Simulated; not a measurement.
A 6-atom cell of GaGeTe (R-3m) from a materials database, relaxed with r2SCAN+rVV10. It is trigonal, R-3m (No. 166); a = 4.054 Å, c = 35.004 Å in the conventional setting, 27.68 Å³ an atom. Ga has 1 Ge at 2.42 Å and 3 Te at 2.66 Å; Ge has 1 Ga at 2.42 Å and 3 Ge at 2.47 Å; Te has 3 Ga at 2.66 Å.

4 runs of the program on this cell differ in the functional (and in the settings that go with it). Levels are in eV from each run's valence top; v1 is the last filled band, c1 the first empty one.

Run A, mean stress +1.3 GPa (compression positive):
```
point     v5     v3     v1    c1    c2    c3
    Γ  -1.37  -1.24  -0.87  1.02  1.95  2.22
    T  -1.48  -0.84   0.00  0.87  1.46  2.18
   H₂  -4.62  -3.00  -2.47  1.90  2.21  3.04
    L  -3.24  -2.99  -2.14  1.50  1.55  1.71
   S₀  -4.62  -3.09  -2.49  1.89  2.19  3.27
    F  -3.21  -2.80  -1.80  0.95  1.57  1.67
```

Run B, mean stress +0.7 GPa (compression positive):
```
point     v5     v3     v1    c1    c2    c3
    Γ  -1.30  -1.19  -0.83  0.64  1.61  1.90
    T  -1.41  -0.79   0.00  0.50  1.14  1.85
   H₂  -4.39  -2.87  -2.35  1.57  1.85  2.72
    L  -3.09  -2.86  -2.05  1.16  1.21  1.41
   S₀  -4.39  -2.95  -2.37  1.56  1.84  2.97
    F  -3.07  -2.67  -1.73  0.62  1.28  1.36
```

Run C, mean stress +2.6 GPa (compression positive):
```
point     v5     v3     v1    c1    c2    c3
    Γ  -1.23  -1.23  -0.79  0.37  1.26  1.52
    T  -1.34  -0.76   0.00  0.17  0.75  1.48
   H₂  -4.24  -2.76  -2.25  1.32  1.59  2.44
    L  -2.99  -2.73  -1.99  0.88  0.99  1.16
   S₀  -4.25  -2.84  -2.26  1.32  1.57  2.69
    F  -2.93  -2.54  -1.65  0.36  1.04  1.12
```

Run D, mean stress -1.5 GPa (compression positive):
```
point     v5     v3     v1    c1    c2    c3
    Γ  -1.29  -1.22  -0.79  0.24  1.14  1.40
    T  -1.33  -0.76   0.00  0.00  0.60  1.37
   H₂  -4.26  -2.77  -2.24  1.23  1.50  2.35
    L  -3.01  -2.72  -2.01  0.78  0.90  1.07
   S₀  -4.27  -2.85  -2.25  1.22  1.48  2.61
    F  -2.93  -2.54  -1.65  0.24  0.95  1.03
```

**Question.** Match the runs to LDA, PBE, r2SCAN, HSE06.

**Answer.** A is HSE06, B is r2SCAN, C is PBE, D is LDA. In order of the gap: LDA 0, PBE 0.17, r2SCAN 0.50, HSE06 0.87 eV.

No spin polarisation and no zero-point or thermal motion.

No spin-orbit coupling is included; it can move band edges with weight on the heavy atoms by tenths of an eV.

The program warns that its thresholds are loose for a hybrid's stress.

Cost: 6 timed runs behind this (inputs of 6 atoms) took 20 s to 7.2 min of wall time each (median 65 s), on 4 threads of AMD EPYC (Zen 3). Of these: LDA single point, 20 s; PBE band structure, 28 s; r2SCAN single point, 49 s; r2SCAN+rVV10 relaxation, 4.9 min; HSE06 single point, 7.2 min. Launch command: `dft run input.yaml --threads 4 --pin off --max-ram 7372MiB --backend cpu --events-out ev --progress --plain --runs-dir out`. This isn't a like-for-like benchmark. The hosts were shared, so the times are rough. The program was a development build.
